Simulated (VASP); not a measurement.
The system is GdIn3.

```
Gd In
1.0
     4.63934    0.00000    0.00000
     0.00000    4.63934    0.00000
     0.00000    0.00000    4.63934
Gd In
1 3
Direct
  0.00000 0.00000 0.00000
  0.50000 0.50000 0.00000
  0.00000 0.50000 0.50000
  0.50000 0.00000 0.50000
```

The cell comes from a database or a generator and needn't be the stable form of this composition.

| Quantity | Value |
| --- | --- |
| Program | VASP 6.6.1 |
| Task | relaxation of cell and atoms |
| Functional | PBE |
| Dispersion | D3(BJ) |
| Potentials or basis | VASP PAW PBE potentials, release 64 (Gd, In_d) |
| Cutoff | 600 eV |
| k mesh | 5 × 5 × 5 |
| Occupations | fermi-dirac, width 0.05 eV |
| Spin | collinear spin, ferromagnetic start |
| Starting moments | [7.0, 0.0, 0.0, 0.0] μB |

At the start: pressure -1.6 GPa; volume 24.96 Å³/atom.

Problem. Where does the relaxation end?

Solution. Over 3 steps the energy falls by 3.6 meV/atom and the volume is 24.25 Å³/atom (-2.8 %); space group Pm-3m (No. 221, to 0.05 Å); moment 6.90 μB per cell.

The path:
```
step  energy change (eV)  largest force (eV/Å)  pressure (GPa)  volume (Å³)
   1              0.0000                0.0000           -1.58        99.85
   2             -0.0136                0.0000            0.42        96.35
   3             -0.0145                0.0000           -0.12        97.01
```

Final structure:
```
CELL_PARAMETERS angstrom
4.59489 0.00000 0.00000
0.00000 4.59489 0.00000
0.00000 0.00000 4.59489
ATOMIC_POSITIONS crystal
Gd 0.00000 0.00000 0.00000
In 0.50000 0.50000 0.00000
In 0.00000 0.50000 0.50000
In 0.50000 0.00000 0.50000
```

Caveat: without U or exact exchange the f levels are misplaced, which can shift volumes; pairwise dispersion overbinds metals, which lowers pressure and volume.

Run time: the PBE+D3(BJ) cell relaxation behind this (4 atoms in its input) took 9.8 min of wall time on one MPI rank of AMD EPYC 7R13 (Zen 3). Command: `mpirun -np 1 vasp_std > vasp.out`. The host was shared with other jobs, which can slow a run.
